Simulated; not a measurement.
## CaH2O2 (Portlandite) under changes of volume

One of the cells (10.957 Å³/atom); the others are scaled copies at fixed shape and fractional positions:

```
Ca O H
1.0
     3.58900    0.00000    0.00000
    -1.79450    3.10817    0.00000
     0.00000    0.00000    4.91100
Ca O H
1 2 2
Direct
  0.00000 0.00000 0.00000
  0.66667 0.33333 0.23410
  0.33333 0.66667 0.76590
  0.66667 0.33333 0.42850
  0.33333 0.66667 0.57150
```

| Property | Result |
| --- | --- |
| Program | unnamed code |
| Functional | PBEsol |
| Potentials or basis | all-electron LAPW, scalar-relativistic |
| Cutoff | 840 eV (chosen from the basis error) |
| Basis error allowed | 0.001 eV/atom |
| k mesh | 9 × 9 × 6 |
| Occupations | fermi-dirac, width 0.05 eV |
| Spin | no spin polarisation |

```csv
volume (Å³/atom),energy over the lowest point (meV/atom),pressure (GPa),gap on the mesh (eV),largest force (eV/Å)
10.299,13.18,6.5,4.34,2.124
10.518,5.85,4.2,4.26,1.724
10.738,1.56,2.1,4.18,1.346
10.957,0.00,0.2,4.10,1.087
11.176,?,?,?,?
11.395,4.09,-3.1,3.96,0.638
11.614,9.30,-4.5,3.89,0.428
```

Task: What does the run at 11.176 Å³/atom give?

Result: Energy over the lowest point 0.93 meV/atom; pressure -1.5 GPa; gap on the mesh 4.03 eV; largest force 0.857 eV/Å.

Worked out: A Birch-Murnaghan fit of order 3 (a polynomial in V^(-2/3)) to the other rows has its minimum at 10.98 Å³/atom with B0 = V·E''(V) = 90 GPa and B' = 3.9 at fixed shape and positions, which overstates the stiffness. It gives 0.93 meV/atom at 11.176 Å³/atom, against the run's 0.93, and -dE/dV = -1.5 GPa, against -1.5. A straight line through the other rows of the gap, of slope -3.74 eV per unit of ln V (its deformation potential), gives 4.03 eV, against the run's 4.03.

Energies are extrapolated to zero smearing.

Caveats: an odd mesh through Γ misses points on the zone boundary, where band edges often lie; forces of over 1 eV/Å show positions far from the minimum, so gaps and moduli don't describe the material at rest (some runs).

Time and hardware: 7 timed runs behind this (PBEsol single point; inputs of 5 atoms) took 26 to 27 s of wall time each (median 27 s), on 4 threads of Arm Neoverse V1. Launch command: `dft run input.yaml --threads 4 --pin off --max-ram 12288MiB --backend cpu --events-out ev --progress --plain --runs-dir out`. The hosts were shared, and the program was a development build.
